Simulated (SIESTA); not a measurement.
## MgSe under changes of volume

One of the cells (26.693 Å³/atom); the others are scaled copies at fixed shape and fractional positions:

```xyz
2
Lattice="0.0000 2.9886 2.9886 2.9886 0.0000 2.9886 2.9886 2.9886 0.0000" Properties=species:S:1:pos:R:3 pbc="T T T"
Se    4.4829    4.4829    4.4829
Mg    0.0000    0.0000    0.0000
```

The cell comes from a database or a generator and needn't be the stable form of this composition.

```yaml
Program: SIESTA 5.4.2
Functional: PBE
Potentials_or_basis: PseudoDojo 0.4 standard (PBE files)
Basis: DZP (energy shift 0.002 Ry)
Grid_cutoff: 800 Ry
Energy_shift: 0.002 Ry
k_mesh: 8 × 8 × 8
Occupations: fermi-dirac, width 0.05 eV
Spin: no spin polarisation
```

| volume (Å³/atom) | energy over the lowest point (meV/atom) | pressure (GPa) | gap on the mesh (eV) |
| --- | --- | --- | --- |
| 24.600 | 76.61 | 7.8 | 2.87 |
| 25.123 | 53.61 | 6.3 | 2.77 |
| 25.646 | 35.16 | 5.0 | 2.67 |
| 26.693 | 10.60 | 2.6 | 2.50 |
| 27.216 | ? | ? | ? |
| 27.740 | 0.00 | 0.7 | 2.34 |

What does the run at 27.216 Å³/atom give?

Energy over the lowest point 3.75 meV/atom; pressure 1.6 GPa; gap on the mesh 2.42 eV.

Worked out: A Birch-Murnaghan fit of order 3 (a polynomial in V^(-2/3)) to the other rows has its minimum at 28.15 Å³/atom, just outside them, with B0 = V·E''(V) = 44 GPa and B' = 3.9. It gives 3.71 meV/atom at 27.216 Å³/atom, against the run's 3.75, and -dE/dV = 1.6 GPa, against 1.6. A straight line through the other rows of the gap, of slope -4.4 eV per unit of ln V (its deformation potential), gives 2.42 eV, against the run's 2.42.

Energies are extrapolated to zero smearing.

Caveats: semicore shells carry a single zeta, which can move pressures by several GPa and volumes by a few percent; the basis of atomic orbitals isn't converged, which shifts pressures, moduli and gaps.

A mesh can miss the band edges. Spin-orbit coupling on Se is left out.

Cost: 6 timed runs behind this (PBE single point; inputs of 2 atoms) took 15 to 18 s of wall time each (median 16 s), on one thread of Arm Neoverse V2. Launch command of the longest: `siesta MgSe.fdf > MgSe.out 2>&1`. The hosts were shared with other jobs.
